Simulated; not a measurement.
Theory: DFT PBE, scalar-relativistic, plane waves, PAW. Settings: cutoff 420 eV, Γ-centred meshes no coarser than 0.19 Å⁻¹ for metals and 0.3 Å⁻¹ for insulators (2π included), Gaussian smearing.

These are static lattice energies at zero pressure. The comparison covers the computed candidates alone. For metals, differences of a few meV/atom aren't resolved. No run is spin-polarised.

4 distinct structures were compared, and 2 of them are shown here.

(1) Which of these relaxed structures of Na2CO3 is the lowest in energy?
A.

```cif
data_structure
_symmetry_space_group_name_H-M 'C2/m'
_symmetry_Int_Tables_number 12
_cell_length_a 8.9581
_cell_length_b 5.3341
_cell_length_c 6.1567
_cell_angle_alpha 90.000
_cell_angle_beta 102.050
_cell_angle_gamma 90.000
_cell_volume 287.71
loop_
_atom_site_label
_atom_site_type_symbol
_atom_site_symmetry_multiplicity
_atom_site_Wyckoff_symbol
_atom_site_fract_x
_atom_site_fract_y
_atom_site_fract_z
_atom_site_occupancy
Na1 Na 4 i 0.67039 0.00000 0.74744 1
Na2 Na 2 a 0.00000 0.00000 0.00000 1
Na3 Na 2 c 0.00000 0.00000 0.50000 1
C1 C 4 i 0.33687 0.00000 0.75130 1
O1 O 4 i 0.21173 0.00000 0.82585 1
O2 O 8 j 0.60026 0.21032 0.28658 1
```

B.

```cif
data_structure
_symmetry_space_group_name_H-M 'P6_3/mmc'
_symmetry_Int_Tables_number 194
_cell_length_a 5.2758
_cell_length_b 5.2758
_cell_length_c 6.3521
_cell_angle_alpha 90.000
_cell_angle_beta 90.000
_cell_angle_gamma 120.000
_cell_volume 153.12
loop_
_atom_site_label
_atom_site_type_symbol
_atom_site_symmetry_multiplicity
_atom_site_Wyckoff_symbol
_atom_site_fract_x
_atom_site_fract_y
_atom_site_fract_z
_atom_site_occupancy
Na1 Na 2 c 0.33333 0.66667 0.25000 1
Na2 Na 2 a 0.00000 0.00000 0.50000 1
C1 C 2 d 0.66667 0.33333 0.25000 1
O1 O 6 h 0.80854 0.61708 0.25000 1
```

Answers

(1) A. The C2/m (No. 12) one; the other lies 14 meV/atom higher.

Wall time of the runs, where recorded: PBE cell relaxation (7 runs, 2 to 12 atoms), 24 s to 2.8 min each; PBE relaxation (2 atoms), 87 s. They ran on one thread of Arm Neoverse V1 or Arm Neoverse V2 (where recorded). The times give a sense of scale, and aren't a controlled comparison. Some hosts were shared, so the times are rough. The program was a development build.
